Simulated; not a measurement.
## A series in volume scale on SnAs

Periodic Kohn-Sham DFT of a crystal at fixed atoms, scaled to volume_scale times the given cell; pressure positive in compression, energy less spherical unpolarised free atoms, largest_vzz the field gradient of largest size among the nuclei. The results are calculated, by an electronic-structure code.

The cell before it is scaled or strained (space group Fm-3m, No. 225):
```
CELL_PARAMETERS angstrom
0.00000 2.87690 2.87690
2.87690 0.00000 2.87690
2.87690 2.87690 0.00000
ATOMIC_POSITIONS crystal
Sn 0.50000 0.50000 0.50000
As 0.00000 0.00000 0.00000
```

Settings of every row: method frozen-core PAW; functional PBE; relativity scalar; k mesh 11x11x11; filling fermi-dirac; smearing width 0.03 eV; wave cutoff 420 eV; paw set soft_2.

Atom start moment: 0 on all atoms.

Limits: the cell comes from a prototype or a list of computed structures and needn't be the stable phase.

```
row  volume scale  V (Å³/atom)  pressure (GPa)
  1        0.9405       22.394           6.837
  2          0.98       23.335           3.272
  3             1        23.81           1.751
  4          1.02       24.287               ?
  5          1.06       25.239          -1.909
```

Question: what pressure should row 4 give?

Worked fit of pressure. Take u = (V_r/V)^(2/3) − 1 with V_r = 23.572 Å³ an atom, which is twice the finite (Eulerian) strain; such expansions in the strain, on which the Birch-Murnaghan equation of state is built, carry the rest volume and the bulk modulus. The shown rows have u = 0.03477, 0.00676, -0.00668, -0.04453. Least squares give pressure = 2.4922 + 113.494 × u + 329.31 × u² GPa; a straight line predicts inner rows, each left out in turn, worse (root mean square 0.34 against 0.0049 GPa). The rows lie off it by 0.000, -0.002, 0.002, 0.000. The pressure vanishes at u = -0.0236, or V = 24.43 Å³ an atom, and there the bulk modulus at fixed shape and fractions is B = −V dP/dV = (2/3)(1 + u) dP/du = 63.8 GPa. The withheld row has u = -0.01972, so the fit gives 2.4922 + 113.494 × (-0.01972) + 329.31 × (-0.01972)² = 0.382 GPa.

The calculation gave 0.391 GPa. The fit lies 0.009 GPa (2.3 % of the value, 0.1 % of the column's range) below it; its largest miss of a shown row is 0.002 GPa.

Cost: 5 timed runs behind this (inputs of 2 atoms) took 7.4 to 23 s of wall time each (median 7.7 s), on one thread (processor not recorded). The program was a development build.
